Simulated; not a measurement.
CaMg2S3O12: ¹⁷O NMR of the central transition

Cell: a Materials Project structure (computed, not necessarily an observed phase).

Space group P6_3/m (No. 176); a = 8.4696, c = 7.4472 Å, γ = 120.00°.

```csv
site,Wyckoff,site symmetry,x,y,z
Ca,2b,-3..,0.0000,0.0000,0.5000
Mg,4f,3..,0.3333,0.6667,0.4528
S,6h,m..,0.6701,0.6366,0.2500
O13,6h,m..,0.4802,0.6078,0.2500
O14,6h,m..,0.9633,0.8006,0.7500
O15,12i,1,0.1423,0.7008,0.5858
```

One atom of each set is listed.

All values are calculated (DFT, r2SCAN, plane waves and PAW, scalar-relativistic, 500 eV cutoff, Γ-centred 3×3×3 k-points, Fermi–Dirac smearing 0.02 eV), not measured.

¹⁷O has I = 5/2 and Q = -25.58 mb (Pyykkö 2018); at 35.2 T its Larmor frequency is ν₀ = 203.3 MHz. Only the quadrupole interaction is simulated: positions count from each site's isotropic chemical shift, and J coupling is left out, as are shift anisotropy and dipolar coupling, which fast spinning averages.

(1) What does the ¹⁷O spectrum (fast magic-angle spinning) show for each site?

Answers

(1) 

```
site                                first shell  C_Q (MHz)     η  P_Q (MHz)  δ_QIS (ppm)  breadth (kHz)
 O13              1 S at 1.50 Å, 2 Mg at 2.17 Å      -9.09  0.18       9.14        -12.1           5.55
 O14         1 S at 1.49 Å; also 2 Ca at 2.43 Å      -8.57  0.19       8.62        -10.8           4.94
 O15  1 S at 1.47 Å, 1 Mg at 2.04 Å, angle 148°      -8.79  0.10       8.80        -11.3           5.05
```

δ_QIS = −(ν_Q²/30ν₀²)[I(I+1) − 3/4](1 + η²/3) × 10⁶ ppm with ν_Q = 3|C_Q|/[2I(2I−1)]; it falls as 1/B₀² in ppm, and the breadth as 1/B₀ in kHz.

At O13 V_zz points along its shortest bond, to S (within 4°). At O14 V_zz points along its bond to S (within 2°). At O15 V_zz points along the shorter of its two bonds, to S (within 2°).

The largest force is 0.5 eV/Å, so the atoms aren't at the calculated equilibrium and relaxing them would move these values.

Hardware: 1 thread of Intel Xeon Platinum 8259CL CPU @ 2.50GHz (Skylake/Cascade Lake) (x86_64; 32 cores open to the job, memory cap 2.5 GiB, no GPU), a shared host with a load of 0.6 a core. Wall time 1.8 min, CPU time 1.8 min, peak memory 2 GiB.
